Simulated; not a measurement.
Level of theory: DFT PBE, scalar-relativistic, plane waves, PAW. Settings: cutoff 420 eV, Γ-centred meshes spaced at most about 0.3 Å⁻¹, and about 0.25 Å⁻¹ or finer for metals (2π included), Gaussian smearing. No spin polarisation.

Each guess is relaxed in cell and atoms at zero pressure, on a coarse mesh first where it starts far from rest and then on a converged one. The steps can't lower the symmetry of the start, but it can rise. Energies are static (0 K, no zero-point motion).

This guess for BW2 isn't its lowest structure:

```cif
data_structure
_symmetry_space_group_name_H-M 'Pmmn:1'
_symmetry_Int_Tables_number 59
_cell_length_a 3.5727
_cell_length_b 4.3999
_cell_length_c 6.1951
_cell_angle_alpha 90.000
_cell_angle_beta 90.000
_cell_angle_gamma 90.000
_cell_volume 97.38
loop_
_atom_site_label
_atom_site_type_symbol
_atom_site_symmetry_multiplicity
_atom_site_Wyckoff_symbol
_atom_site_fract_x
_atom_site_fract_y
_atom_site_fract_z
_atom_site_occupancy
B1 B 2 b 0.00000 0.50000 0.88227 1
W1 W 2 b 0.00000 0.50000 0.54594 1
W2 W 2 b 0.00000 0.50000 0.22630 1
```

Q: Where does the relaxation end?

A: Pmmn at 16.2 Å³/atom → P4/nmm at 13.1 Å³/atom. Conventional cell: a = 3.165 Å, c = 7.858 Å. Around B lie 6 W at 2.17–2.24 Å; W on its first site is surrounded by 1 B at 2.17 Å, 4 W at 2.64 Å, 8 W at 3.07–3.16 Å and 1 W at 3.51 Å; around W on its second site lie 5 B at 2.17–2.24 Å, 12 W at 3.07–3.17 Å and 1 W at 3.51 Å.

```cif
data_structure
_symmetry_space_group_name_H-M 'P4/nmm:1'
_symmetry_Int_Tables_number 129
_cell_length_a 3.1649
_cell_length_b 3.1649
_cell_length_c 7.8579
_cell_angle_alpha 90.000
_cell_angle_beta 90.000
_cell_angle_gamma 90.000
_cell_volume 78.71
loop_
_atom_site_label
_atom_site_type_symbol
_atom_site_symmetry_multiplicity
_atom_site_Wyckoff_symbol
_atom_site_fract_x
_atom_site_fract_y
_atom_site_fract_z
_atom_site_occupancy
B1 B 2 c 0.00000 0.50000 0.86591 1
W1 W 2 c 0.00000 0.50000 0.58915 1
W2 W 2 c 0.00000 0.50000 0.14263 1
```

Q: Compare it with the lowest BW2 structure at this level.

A: It lies 243 meV/atom above the lowest of the 12 forms computed, a structure that the Crystallography Open Database (COD) lists. Space group I4/mcm (No. 140), tetragonal, a = 5.580 Å, c = 4.791 Å. Around B lie 8 W at 2.39 Å and 2 B at 2.40 Å; around W lie 4 B at 2.39 Å, 3 W at 2.68–2.71 Å and 8 W at 2.93–3.06 Å. That form has 12.4 Å³/atom and no gap on its mesh, nor has the guess's end. Counting B atoms around W (those within 1.25 times the shortest such distance or 1.15 times the sum of covalent radii; a slash parts the counts of unlike sites), the guess's end has W 1/5 and the lowest form has W 4.

Spin–orbit coupling, which can matter for W, is left out. Some structure types and database cells were kept out of the candidates from the start, so a known form may be missing.
